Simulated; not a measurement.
**Hf3N4: moving one atom along a line**

Aim: for Hf3N4, measure how stiffly atom 1 (Hf) is held.

Computed with an electronic-structure code (DFT r2SCAN, scalar-relativistic, plane waves, PAW, unless a step's input says otherwise).

1 further run of the same task is left out (set aside as unsound or not needed). Runs told in other sessions of the task aren't counted.

### Step 1. The system as given

The structure is trigonal, space group R-3m (No. 166). Conventional cell: a = 3.395 Å, b = 3.395 Å, c = 25.241 Å, α = 90.00°, β = 90.00°, γ = 120.00°. Hf (site symmetry 3m) is surrounded by 7 N at 2.03 to 2.58 Å. Hf (site symmetry -3m) is surrounded by 6 N at 2.26 Å. N (site symmetry 3m) is surrounded by 6 Hf at 2.26 to 2.58 Å. Around N (site symmetry 3m) lie 4 Hf at 2.03 to 2.26 Å.

Coordinates:

```
Hf N
1.0
     1.69735    0.97996    8.41352
    -1.69735    0.97996    8.41352
     0.00000   -1.95993    8.41352
Hf N
3 4
Direct
  0.22187 0.22187 0.22187
  0.77813 0.77813 0.77813
  0.00000 0.00000 0.00000
  0.62188 0.62188 0.62188
  0.86776 0.86776 0.86776
  0.13224 0.13224 0.13224
  0.37812 0.37812 0.37812
```

It goes back to an entry of the Materials Project, which need not be the stable form.

This cell was relaxed beforehand with the same method: volume 12.00 Å³/atom, gap on the mesh 1.45 eV.

### Step 2. Zero of energy

The reference gives a free energy of -48751.0017 eV, pressure 0.00 GPa, largest force 0.000 eV/Å and gap on the mesh 1.45 eV. It was computed beforehand with the settings of the runs below.

### Step 3. Next: moving one atom along a line

Atom 1 (Hf) is moved by x along the Cartesian unit vector (0.000, 0.000, 1.000); the cell and all other atoms stay fixed. Forces below are components along that vector, summed over the moved atoms. In a periodic cell its images move with it.

### Step 4. At x = -0.200 Å

The input, input.yaml:

```yaml
crystal:
  lattice:
    - [1.6973483768, 0.9799645423, 8.4135200069]
    - [-1.6973483768, 0.9799645423, 8.4135200069]
    - [0.0, -1.9599290846, 8.4135200069]
  atoms:
    - { symbol: Hf, position: [0.2139478386, 0.2139478386, 0.2139478386] }
    - { symbol: Hf, position: [0.7781284069, 0.7781284069, 0.7781284069] }
    - { symbol: Hf, position: [0.0, 0.0, 0.0] }
    - { symbol: "N", position: [0.6218818895, 0.6218818895, 0.6218818895] }
    - { symbol: "N", position: [0.8677648169, 0.8677648169, 0.8677648169] }
    - { symbol: "N", position: [0.1322351831, 0.1322351831, 0.1322351831] }
    - { symbol: "N", position: [0.3781181105, 0.3781181105, 0.3781181105] }
basis:
  ecutwfc: 500
kpoints:
  mp_grid: { grid: [12, 12, 12] }
hamiltonian:
  xc: r2scan
scf:
  occupations: { method: gaussian, width: 0.05 }
output:
  forces: true
  stress: true
  eigenvalues: true
```

Launch:

```bash
> dft run input.yaml --threads 2 --pin off --max-ram 5120MiB --backend cpu --events-out ev --progress --plain --runs-dir out
```

### Step 5. Point x = 0.133 Å

Changes to input.yaml since step 4:

```diff
@@ -6,3 +6,3 @@
   atoms:
-    - { symbol: Hf, position: [0.2139478386, 0.2139478386, 0.2139478386] }
+    - { symbol: Hf, position: [0.2271527754, 0.2271527754, 0.2271527754] }
     - { symbol: Hf, position: [0.7781284069, 0.7781284069, 0.7781284069] }
```

### Step 6. At x = -0.067 Å

Changes to input.yaml since step 5:

```diff
@@ -6,3 +6,3 @@
   atoms:
-    - { symbol: Hf, position: [0.2271527754, 0.2271527754, 0.2271527754] }
+    - { symbol: Hf, position: [0.219229021, 0.219229021, 0.219229021] }
     - { symbol: Hf, position: [0.7781284069, 0.7781284069, 0.7781284069] }
```

(Steps that only read results are left out.)

Before running it: what results should come out?

**Answer**, as computed:

| quantity | value |
| --- | --- |
| force constant along x, from the points at -0.067, 0 and 0.133 Å | 18.82 eV/Å² |

What this shows: Near the site the force constant is 18.82 eV/Å²; for the mass of Hf against a rigid frame that is a vibration of about 169 cm⁻¹. The step of 0.13 Å is wide, so anharmonic terms mix in. No sampled point lies below the undisturbed cell. The gap on the mesh stays between 0.98 and 1.65 eV. Spin-orbit coupling is left out, which matters for the bands of Hf.

Wall time of the runs with 7 atoms in the input, where recorded: r2SCAN single point (4 runs), 78 s to 1.8 min each; r2SCAN cell relaxation, 11 min. They ran on 2 threads of Intel Xeon Platinum 8259CL (Skylake/Cascade Lake) or Intel Xeon at 2.5 GHz (Skylake/Cascade Lake). Each time covers all that its run computed. The hosts were shared, so the times are rough. The program was a development build.
